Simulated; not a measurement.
EuMg2Sb2

Computed with an electronic-structure code (plane waves, PAW, 420 eV cutoff): PBE, scalar-relativistic, collinear spin, Γ-centred 8×8×4 mesh, 0.05 eV Gaussian smearing. The datasets are the program's generated set soft_2.

```yaml
crystal:
  lattice:
    - [4.72563, 0.00000, 0.00000]
    - [-2.36282, 4.09252, 0.00000]
    - [0.00000, 0.00000, 7.67166]
  atoms:
    - { symbol: Eu, position: [0.00000, 0.00000, 0.00000] }
    - { symbol: Mg, position: [0.33333, 0.66667, 0.63132] }
    - { symbol: Mg, position: [0.66667, 0.33333, 0.36868] }
    - { symbol: Sb, position: [0.66667, 0.33333, 0.75043] }
    - { symbol: Sb, position: [0.33333, 0.66667, 0.24957] }
```

The chain of runs began from a cell as deposited in COD, expanded in volume.

Magnetic state: ferromagnetic, site spin moments Eu 6.87 μB.

Task: Which orbitals carry the states at the Fermi level, and how many states are there?

Result: Within 0.1 eV of it: Eu 4f 84 % (shares among the projected shells). The Fermi level sits on a steep edge: the density of states is 3.8, 0.5 and 0.2 states/eV per cell at −0.1, 0 and +0.1 eV.

Density of states (tetrahedra, averaged over 0.5 eV; states/eV per cell of 5 atoms; energy in eV from the Fermi level; projections on Löwdin-orthogonalised atomic orbitals, summed over sites):

| E | total | Sb 5p | Eu 4f up | Eu 4f down | Eu 5d up | Eu 5d down |
| --- | --- | --- | --- | --- | --- | --- |
| -4.60 | 1.3 | 0.8 | 0.0 | 0.0 | 0.1 | 0.1 |
| -4.10 | 4.9 | 2.8 | 0.0 | 0.0 | 0.2 | 0.2 |
| -3.60 | 1.2 | 0.8 | 0.0 | 0.0 | 0.0 | 0.0 |
| -3.10 | 2.2 | 1.6 | 0.0 | 0.0 | 0.1 | 0.1 |
| -2.60 | 4.5 | 3.5 | 0.0 | 0.0 | 0.3 | 0.2 |
| -2.10 | 5.6 | 4.4 | 0.1 | 0.0 | 0.4 | 0.3 |
| -1.60 | 3.6 | 3.0 | 0.1 | 0.0 | 0.2 | 0.2 |
| -1.10 | 0.7 | 0.6 | 0.0 | 0.0 | 0.0 | 0.0 |
| -0.60 | 0.0 | 0.0 | 0.0 | 0.0 | 0.0 | 0.0 |
| -0.10 | 14.1 | 0.2 | 13.6 | 0.0 | 0.2 | 0.0 |
| 0.40 | 0.9 | 0.1 | 0.0 | 0.0 | 0.4 | 0.2 |
| 0.90 | 2.1 | 0.2 | 0.0 | 0.0 | 0.7 | 0.4 |
| 1.40 | 3.8 | 0.3 | 0.0 | 0.0 | 0.8 | 0.6 |
| 1.90 | 4.4 | 0.4 | 0.0 | 0.0 | 0.9 | 0.6 |
| 2.40 | 5.2 | 0.5 | 0.0 | 0.1 | 1.0 | 0.8 |
| 2.90 | 5.4 | 0.5 | 0.0 | 0.1 | 1.3 | 0.8 |
| 3.40 | 4.7 | 0.5 | 0.0 | 0.3 | 0.9 | 0.6 |
| 3.90 | 4.5 | 0.3 | 0.0 | 0.9 | 0.2 | 1.1 |
| 4.40 | 14.6 | 0.4 | 0.0 | 10.5 | 0.5 | 0.8 |
| 4.90 | 5.1 | 0.4 | 0.0 | 1.2 | 0.4 | 0.4 |
| 5.40 | 4.9 | 0.4 | 0.0 | 0.3 | 0.3 | 0.5 |
| 5.90 | 4.7 | 0.4 | 0.0 | 0.1 | 0.2 | 0.5 |

Formal charges Eu²⁺, Mg²⁺, Sb³⁻ leave Eu²⁺ with an open 4f⁷ shell. The run still finds no gap: within 0.1 eV of the Fermi level the projected states are 84 % Eu 4f.

Hund's first rule gives Eu²⁺ with 7 f electrons 7 unpaired spins, a spin moment of 7 μB; the run has 6.87 μB on Eu (atomic spheres) and 6.93 f electrons on orthogonalised orbitals. The moment is close to the ion's, so in this run the shell is localised and nearly fully polarised.

Semilocal functionals without a Hubbard U often give a metal, as here, for f-electron compounds that are insulators. Scalar-relativistic only: spin–orbit splittings of the heavy atoms' levels are missing. The run wasn't fully tested for a lower electronic state. Site moments are of spin, integrated over atomic spheres.

Run time: the run behind this (5 atoms in its input, 3 SCF iterations) took 59 s of wall time on 4 threads of Arm Neoverse V2, with a peak memory of 1.4 GiB. The command was `dft run input.yaml --threads 4 --pin off --max-ram 7168MiB --backend cpu --events-out ev --progress --plain --runs-dir out`. The host was shared, so the time is rough. The program was a development build.
